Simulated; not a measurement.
# BAs (F-43m): a series of runs, part 2 of 2

**5. Projected density of states, PBEsol, collinear spin, random start**

input.yaml

```yaml
crystal:
  lattice:
    - [0.0, 2.3885, 2.3885]
    - [2.3885, 0.0, 2.3885]
    - [2.3885, 2.3885, 0.0]
  atoms:
    - { symbol: As, position: [0.75, 0.75, 0.75], spin: 0.3 }
    - { symbol: B, position: [0.0, 0.0, 0.0] }
kpoints:
  mp_grid: { grid: [10, 10, 10] }
  band_path:
    path:
      - [0.0, 0.0, 0.0]
      - [0.5, 0.0, 0.5]
      - [0.5, 0.25, 0.75]
      - [0.375, 0.375, 0.75]
      - [0.0, 0.0, 0.0]
      - [0.5, 0.5, 0.5]
      - [0.625, 0.25, 0.625]
      - [0.5, 0.25, 0.75]
    npoints: 8
scf:
  occupations: { method: cold, width: 0.1 }
hamiltonian:
  xc: pbesol
  pseudopotentials:
    kind: all_electron
    lapw: { basis_error: 0.001 }
    relativity: none
magnetization:
  spin_polarized: true
output:
  forces: true
  stress: true
  eigenvalues: true
  fatbands: true
  dos: { projected: true, de: 0.2, e_range: [-10, 8] }
  populations: true
```

Potentials or basis: all-electron LAPW, non-relativistic.

Started as:

```console
$ dft run input.yaml --threads 1 --pin off --max-ram 2560MiB --backend cpu --events-out ev --progress --plain --runs-dir out
```

Output:

```text
Warning: RAYON_NUM_THREADS=1 ignored (pool sized by the plan → 1); use --threads N
As: projections on atomic orbitals take those of the free atom 1s2 2s2 2p6 3s2 3p6 3d10 4s2 4p3, of charge +0.00 (hamiltonian.pseudopotentials.projection_atoms)
B: projections on atomic orbitals take those of the free atom 1s2 2s2 2p1, of charge +0.00 (hamiltonian.pseudopotentials.projection_atoms)
LAPW: plane waves up to 9.087 Å⁻¹, error target 1.0e-3 eV per atom; B in spheres of 0.853 Å, 5 of its electrons in bands, Dirac shells []; As in spheres of 1.216 Å, 23 of its electrons in bands, Dirac shells [] (how accurate: hamiltonian.pseudopotentials.lapw.basis_error, Limitations)
Engine: dft, aarch64-unknown-linux-gnu
Pseudopotentials: kind: all_electron
[... 62 lines left out ...]
--- Forces (eV/Å), atoms counted from 1 ---
  atom   1  As     0.00000000    -0.00000000     0.00000000
  atom   2  B     -0.00000000    -0.00000000     0.00000000
  max |Σ_I F_I| component: 2.31e-17 eV/Å
--- Stress (GPa, compression-positive) ---
       -0.352803       0.000000       0.000000
        0.000000      -0.352803       0.000000
        0.000000       0.000000      -0.352803
  P = ⅓ Tr σ = -0.3528 GPa (-3.528 kbar)
--- Band table (eV; the first three rows and the last of 94) ---
  k-point 0 ↑: bands = ["-166.9279", "-160.8398", "-115.4534", "-115.4534", "-115.4534", "-25.1591", "-25.1591", "-25.1591", "-25.1379", "-25.1379", "-3.4820", "11.7133", "11.7133", "11.7133", "14.9502", "14.9502", "14.9502", "16.7996", "21.2400"]
  k-point 1 ↑: bands = ["-166.9279", "-160.8398", "-115.4534", "-115.4534", "-115.4534", "-25.1589", "-25.1585", "-25.1585", "-25.1379", "-25.1379", "-3.3160", "10.3454", "11.4095", "11.4095", "15.1934", "15.3511", "15.3511", "17.5246", "21.8976"]
  k-point 2 ↑: bands = ["-166.9279", "-160.8398", "-115.4534", "-115.4534", "-115.4534", "-25.1581", "-25.1568", "-25.1568", "-25.1376", "-25.1376", "-2.8255", "7.9996", "10.8338", "10.8338", "15.0574", "16.0683", "16.0683", "18.9892", "22.7926"]
  k-point 46 ↓: bands = ["-166.9279", "-160.8398", "-115.4534", "-115.4534", "-115.4534", "-25.1576", "-25.1509", "-25.1449", "-25.1407", "-25.1347", "1.0365", "3.6167", "6.2982", "6.5546", "16.1243", "16.6184", "19.4930", "19.6417", "23.9966"]
--- Löwdin populations: 2 sites ---
  site symbol       q [e]    m [muB]
     0     As     32.3409    -0.0000
     1      B      5.6219     0.0000
  spilling = 0.000979 (of n_electrons = 38.000000)
```

Run time: 42 s. Hardware: 1 thread of Arm Neoverse V2, shared host; peak memory 0.32 GiB.

Results:

```yaml
Free_energy: -61465.9895 eV
Pressure: -0.4 GPa
Band_gap_on_the_k_mesh: 1.11 eV, indirect (least direct gap 3.24 eV)
Band_gap_along_the_path: 1.13 eV, indirect (least direct gap 3.24 eV)
Net_moment: 0.00 μB per cell
Absolute_moment: 0.00 μB per cell
Loewdin_charges: As +0.66; B -0.62 e
```

Levels at the corners of the path, in eV from the valence-band top:
Spin up:
| point | band 10 | band 11 | band 12 | band 13 | band 14 | band 15 | band 16 | band 17 | band 18 | band 19 |
| --- | --- | --- | --- | --- | --- | --- | --- | --- | --- | --- |
| Γ | -36.85 | -15.20 | 0.00 | 0.00 | 0.00 | 3.24 | 3.24 | 3.24 | 5.09 | 9.53 |
| X | -36.85 | -10.84 | -8.52 | -4.10 | -4.10 | 1.29 | 1.44 | 11.39 | 11.39 | 12.87 |
| W | -36.85 | -10.66 | -8.04 | -5.55 | -5.25 | 5.13 | 6.11 | 6.67 | 7.01 | 12.28 |
| K | -36.85 | -10.88 | -8.12 | -6.02 | -3.50 | 1.98 | 5.52 | 9.21 | 9.79 | 10.57 |
| Γ | -36.85 | -15.20 | 0.00 | 0.00 | 0.00 | 3.24 | 3.24 | 3.24 | 5.09 | 9.53 |
| L | -36.85 | -12.22 | -8.81 | -1.82 | -1.82 | 2.88 | 4.71 | 4.71 | 8.70 | 12.67 |
| U | -36.85 | -10.88 | -8.12 | -6.02 | -3.50 | 1.98 | 5.52 | 9.21 | 9.79 | 10.57 |
| W | -36.85 | -10.66 | -8.04 | -5.55 | -5.25 | 5.13 | 6.11 | 6.67 | 7.01 | 12.28 |
Spin down:
```
point  band 11  band 12  band 13  band 14  band 15  band 16  band 17  band 18
    Γ   -15.20     0.00     0.00     0.00     3.24     3.24     3.24     5.09
    X   -10.84    -8.52    -4.10    -4.10     1.29     1.44    11.39    11.39
    W   -10.66    -8.04    -5.55    -5.25     5.13     6.11     6.67     7.01
    K   -10.88    -8.12    -6.02    -3.50     1.98     5.52     9.21     9.79
    Γ   -15.20     0.00     0.00     0.00     3.24     3.24     3.24     5.09
    L   -12.22    -8.81    -1.82    -1.82     2.88     4.71     4.71     8.70
    U   -10.88    -8.12    -6.02    -3.50     1.98     5.52     9.21     9.79
    W   -10.66    -8.04    -5.55    -5.25     5.13     6.11     6.67     7.01
```

States per cell in windows of 1 eV (zero at the valence-band top; states under -8 eV left out):
| from (eV) | up | down |
| --- | --- | --- |
| -8.0 | 0.46 | 0.46 |
| -7.0 | 0.16 | 0.16 |
| -6.0 | 0.36 | 0.36 |
| -5.0 | 0.45 | 0.45 |
| -4.0 | 0.56 | 0.56 |
| -3.0 | 0.50 | 0.50 |
| -2.0 | 0.29 | 0.29 |
| -1.0 | 0.08 | 0.08 |
| 0.0 | 0.00 | 0.00 |
| 1.0 | 0.07 | 0.07 |
| 2.0 | 0.29 | 0.29 |
| 3.0 | 0.70 | 0.70 |
| 4.0 | 0.48 | 0.48 |
| 5.0 | 0.61 | 0.61 |
| 6.0 | 0.53 | 0.53 |
| 7.0 | 0.43 | 0.43 |

Caveat: relativity is left out, which matters for the heavier elements; the starting moments weren't kept. PBEsol gaps usually lie below the measured ones, often by a third to a half.

**6. Summary**

| task | level | potentials or basis | spin | fixed moment (μB) | cell | cutoff (eV) | smearing | basis error allowed | gap on the mesh (eV) | pressure (GPa) | moment (μB) | largest force (eV/Å) |
| --- | --- | --- | --- | --- | --- | --- | --- | --- | --- | --- | --- | --- |
| density of states | PBE | all-electron LAPW, scalar-relativistic | collinear, ferromagnetic start | - | cell strained at random at fixed volume | 324 | fermi-dirac 0.01 eV | 0.001 eV/atom | 0.82 | 3.0 | 0.00 | 0.27 |
| projected density of states | Slater exchange only | all-electron LAPW, scalar-relativistic | collinear, ferromagnetic start | 1.0 | cell strained at random at fixed volume | 296 | fermi-dirac 0.01 eV | 0.002 eV/atom | - | 9.8 | - | 0.35 |
| projected density of states | PBEsol | all-electron LAPW, non-relativistic | collinear, random start | - | as given | 315 | cold 0.1 eV | 0.001 eV/atom | 1.11 | -0.4 | 0.00 | - |

Alike in all rows: k mesh 10 × 10 × 10.

Caveats: the starting moments weren't kept (some runs); the total moment is fixed, so each spin has its own Fermi level (some runs); relativity is left out, which matters for the heavier elements (some runs).

Compare energies only between runs with the same functional and basis.
